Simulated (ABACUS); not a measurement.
Crystal: PrO.

```xyz
2
Lattice="0.0000 2.5394 2.5394 2.5394 0.0000 2.5394 2.5394 2.5394 0.0000" Properties=species:S:1:pos:R:3 pbc="T T T"
Pr    0.0000    0.0000    0.0000
O     2.5394    2.5394    2.5394
```

The cell comes from a database or a generator and needn't be the stable form of this composition.

| Property | Result |
| --- | --- |
| Program | ABACUS 3.10.1 |
| Task | single point |
| Functional | PBE |
| Potentials or basis | PseudoDojo NC SR 0.4.1 PBE standard, lanthanides 3+ (f in core) |
| Cutoff | 1143 eV |
| Density cutoff | 4572 eV |
| Basis | plane waves |
| k mesh | 9 × 9 × 9 |
| Occupations | fermi-dirac, width 0.05 eV |
| Spin | collinear spin, ferromagnetic start |
| Starting moments | [1.0, 1.0] μB |

On this cell: largest force zero by symmetry; net moment 0.00 μB per cell; band gap on the k mesh none (metal or under the smearing width).

The same run follows on a disturbed copy (atoms moved at random, drawn with an rms of 0.05 Å):

```xyz
2
Lattice="0.0000 2.5394 2.5394 2.5394 0.0000 2.5394 2.5394 2.5394 0.0000" Properties=species:S:1:pos:R:3 pbc="T T T"
Pr    0.0107    0.0566    0.0086
O     2.4994    2.5333    2.5452
```

**Question.** What changes?

**Answer.** The energy (extrapolated to zero smearing) moves by +10.8 meV/atom; largest force 0.536 eV/Å; net moment 0.00 μB per cell; band gap on the k mesh none (metal or under the smearing width).

Forces on the atoms (eV/Å):
```
Pr  -0.336 -0.417 -0.019
O    0.336  0.417  0.019
```

Caveats: the magnetic or orbital state may not be the lowest; all typed moments are zero, and the program then starts from 1 μB on every atom; spin-orbit coupling is left out, which moves the levels of the heavy elements; the 4f electrons are frozen in the core as for a trivalent ion, so they carry no moment and show no levels; there are fewer bands than atomic start orbitals, so a level may be missed at k points of high symmetry (some runs).

Run times: of two timed runs behind this (PBE single point; inputs of 2 atoms), the shorter took 12 s of wall time and the longer 1.8 min, on 4 MPI ranks of Intel Xeon Platinum 8581C (Emerald Rapids). Launch command: `OMP_NUM_THREADS=1 mpirun -np 4 abacus > log`. The hosts were shared with other jobs.
